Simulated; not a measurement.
LaGe

The computed numbers are results of r²SCAN, scalar-relativistic (no spin polarisation) in a plane-wave PAW code at 500 eV, 8×8×4 k-mesh, Gaussian smearing of 0.05 eV. The datasets are the program's generated set soft_2.

```xyz
8
Lattice="2.2906 -6.9792 0.0000 2.2906 6.9792 0.0000 0.0000 0.0000 6.7467" Properties=species:S:1:pos:R:3 pbc="T T T"
La    2.2906   -6.3361    5.0600
La    2.2906    6.3361    1.6867
La    2.2906   -3.8192    1.6867
La    2.2906    3.8192    5.0600
Ge    2.2906   -1.3932    3.7575
Ge    2.2906    1.3932    0.3841
Ge    2.2906    1.3932    2.9892
Ge    2.2906   -1.3932    6.3625
```

The chain of runs began from a cell as deposited in COD, expanded in volume.

The cell is relaxed to zero pressure at this level.

The cell has space group Cmcm (read at 0.01 Å). In it the stress is 0.01, 0.03, 0.01, 0.00, 0.00, 0.00 GPa and the largest force component 0.009 eV/Å. Each change below starts from this cell, without further relaxation. Stress is in GPa, positive in compression, in the order xx, yy, zz, yz, xz, xy; energies are counted from the cell above and are free energies with the smearing's entropy, which match forces and stress in a metal.

Task: What happens when atom 2 (La) is moved by 0.05 Å along x?

Result: The energy changes by 7.2 meV per cell, and the force on it along the shift is -0.288 eV/Å (−F/u = 5.75 eV/Å²). Stress: 0.03, 0.04, 0.03, 0.00, 0.00, -0.01.
```tsv
atom	Fx (eV/Å)	Fy	Fz
La1	0.007	0.007	0.000
La2	-0.288	-0.006	0.000
La3	0.026	0.008	0.000
La4	0.006	-0.012	0.000
Ge5	0.083	-0.006	0.010
Ge6	0.041	0.008	0.000
Ge7	0.041	0.008	0.000
Ge8	0.083	-0.006	-0.010
```

Task: What stress follows from an engineering strain of -2 % in xz, atoms carried along?

Result: 0.05, 0.05, 0.05, 0.00, 1.18, 0.00 GPa; the energy changes by 15.9 meV per cell.
```tsv
atom	Fx (eV/Å)	Fy	Fz
La1	0.000	0.004	0.000
La2	0.000	-0.004	0.000
La3	0.000	0.013	0.000
La4	0.000	-0.013	0.000
Ge5	-0.009	-0.006	0.005
Ge6	-0.009	0.006	0.005
Ge7	0.009	0.006	-0.005
Ge8	0.009	-0.006	-0.005
```
The change of the stress over the strain gives a clamped-atom stiffness of about 59 GPa for this component.
In a harmonic crystal the energy would rise by V(½Cε² − σ₀ε), with σ₀ the stress of the unstrained cell, = 15.9 meV, which matches.

Task: All atoms and the cell are disturbed at random:
```xyz
8
Lattice="2.3543 -7.0194 -0.0554 2.2606 6.9886 0.0348 -0.0302 0.0436 6.6721" Properties=species:S:1:pos:R:3 pbc="T T T"
La    2.3179   -6.3778    4.9661
La    2.2693    6.4098    1.7578
La    2.3962   -3.8280    1.6131
La    2.1655    3.9356    5.1366
Ge    2.4181   -1.3690    3.6734
Ge    2.2915    1.2974    0.3509
Ge    2.2305    1.3668    2.9316
Ge    2.2495   -1.3835    6.1769
```
Give the energy change, the stress and the forces.

Result: 299.0 meV per cell; stress 0.38, 0.57, 1.53, -0.60, 0.52, 0.43 GPa.
```
atom  Fx (eV/Å)      Fy      Fz
 La1     -0.009   0.463  -0.084
 La2      0.029  -0.386  -0.474
 La3     -0.536  -0.080   0.074
 La4      0.734  -0.697  -0.499
 Ge5     -0.819  -0.050  -0.184
 Ge6      0.137   0.422   0.085
 Ge7      0.519   0.209   0.218
 Ge8     -0.054   0.118   0.864
```

Spin–orbit coupling, which matters for such heavy elements, is left out.

The relaxed cell resists both the La displacement and the xz shear, and in each case the energy follows the harmonic estimate. When La2 moves along x, most of the balancing force falls on Ge, with 0.083 eV/Å on each of Ge5 and Ge8, while the other La atoms take little. This suggests that La–Ge contacts dominate the restoring force, as expected for a polar germanide in which La donates charge to Ge and its 5d states mix with Ge 4p. Geometry contributes too: the nearest La neighbour lies perpendicular to the shift, so its small response doesn't by itself show weak La–La interaction. Under shear the internal forces stay at or below 0.013 eV/Å, so atomic relaxation would probably lower the 59 GPa stiffness only modestly, unless a soft optical mode couples to this strain. Positive curvature along these two distortions establishes neither full dynamical stability nor a preference over the FeB-type structure known for LaGe.

Time and hardware: 4 timed runs behind this (r2SCAN single point; inputs of 8 atoms) needed 44 s to 2.6 min of wall time each, on 4 threads of Arm Neoverse V1. Launch command: `dft run input.yaml --threads 4 --pin off --max-ram 8192MiB --backend cpu --events-out ev --progress --plain --runs-dir out`. The hosts were shared with other jobs. The program was a development build.
